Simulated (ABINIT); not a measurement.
The system is BiO.

```
Bi O
1.0
     1.99990    1.15464    3.12233
    -1.99990    1.15464    3.12233
     0.00000   -2.30928    3.12233
Bi O
1 1
Direct
  0.00727 0.00727 0.00727
  0.26773 0.26773 0.26773
```

The cell comes from a database or a generator and needn't be the stable form of this composition.

Base run:

```yaml
Program: ABINIT 10.8.3 (patched build)
Functional: revPBE
Potentials_or_basis: JTH PAW PBE v2.0
Cutoff: 762 eV
k_mesh: 8 × 8 × 8
Occupations: fermi-dirac, width 0.05 eV
Spin: no spin polarisation
```

Its results: band gap on the k mesh none (metal or under the smearing width); pressure 1.3 GPa; largest force 0.004 eV/Å.

Question: After a change of settings the same cell gave: band gap on the k mesh none (metal or under the smearing width); pressure -0.5 GPa; largest force 0.014 eV/Å. Which change was it?
A. functional from revPBE to SCAN
B. functional from revPBE to BLYP
C. functional from revPBE to LDA
D. functional from revPBE to PW91

Answer: D.

PW91 binds more tightly than revPBE, so the same cell stands under less pressure.

Caveats: the PAW data sets were made with another functional, which shifts forces and pressure a little; spin-orbit coupling is left out, which moves the levels of the heavy elements; an odd number of electrons without spin polarisation forces a metal; a magnetic or distorted state may lie lower.

Runs at the PBE level aren't shown here.

Cost: 10 timed runs behind this (inputs of 2 atoms) needed 1.7 to 6.7 min of wall time each (median 1.9 min), on one thread of Arm Neoverse V1. For example: revPBE single point, 1.7 min; LDA single point, 1.7 min; PW91 single point, 1.8 min; BLYP single point, 1.8 min; SCAN single point, 6.7 min. Launch command: `abinit run.abi > log 2>&1`. Each time covers all that its run computed. The hosts were shared, so the times are rough.
